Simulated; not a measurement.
Crystal: Sn2Pt.

```xyz
3
Lattice="0.0000 3.2125 3.2125 3.2125 0.0000 3.2125 3.2125 3.2125 0.0000" Properties=species:S:1:pos:R:3 pbc="T T T"
Pt    0.0000    0.0000    0.0000
Sn    4.8187    4.8187    4.8187
Sn    1.6062    1.6062    1.6062
```

- Program: an electronic-structure code
- Task: relaxation of cell and atoms
- Functional: RPBE
- Potentials or basis: built-in PAW
- Cutoff: 420 eV (not typed: the program's choice for these potentials)
- k mesh: 7 × 7 × 7
- Occupations: fermi-dirac, width 0.05 eV
- Spin: no spin polarisation

At the start: volume 22.10 Å³/atom.

Q: Where does the relaxation end?

A: It ends after 6 steps and the volume is 23.98 Å³/atom (+8.5 %); space group Fm-3m (No. 225, to 0.05 Å).

The path:
| step | energy change (eV) | largest force (eV/Å) | volume (Å³) |
| --- | --- | --- | --- |
| 1 | 0.0000 | 0.0000 | 66.31 |
| 2 | -0.0718 | 0.0000 | 76.48 |
| 3 | -0.1365 | 0.0000 | 72.83 |
| 4 | -0.1396 | 0.0000 | 71.79 |
| 5 | -0.1397 | 0.0000 | 71.95 |
| 6 | -0.1423 | 0.0000 | 71.95 |

Final structure:
```
Pt Sn
1.0
     0.00000    3.30117    3.30117
     3.30117    0.00000    3.30117
     3.30117    3.30117    0.00000
Pt Sn
1 2
Cartesian
  0.0000 0.0000 0.0000
  4.9518 4.9518 4.9518
  1.6506 1.6506 1.6506
```

Caveat: the plane-wave basis is chosen anew once the cell has moved, so the energies of steps on either side of that aren't comparable; the PAW data sets come from PBE, with cores solved anew for the run's functional, which leaves a small shift of forces and pressure.

Timing: a run of the RPBE cell relaxation behind this (3 atoms in its input) took 9.1 s of wall time on one thread of Intel Xeon at 2.3 GHz, with a peak memory of 0.4 GiB. Launch command: `dft run input.yaml --threads 1 --pin off --max-ram 3584MiB --backend cpu --events-out ev --progress --plain --runs-dir out`. The host was shared, so the time is rough. The program was a development build.
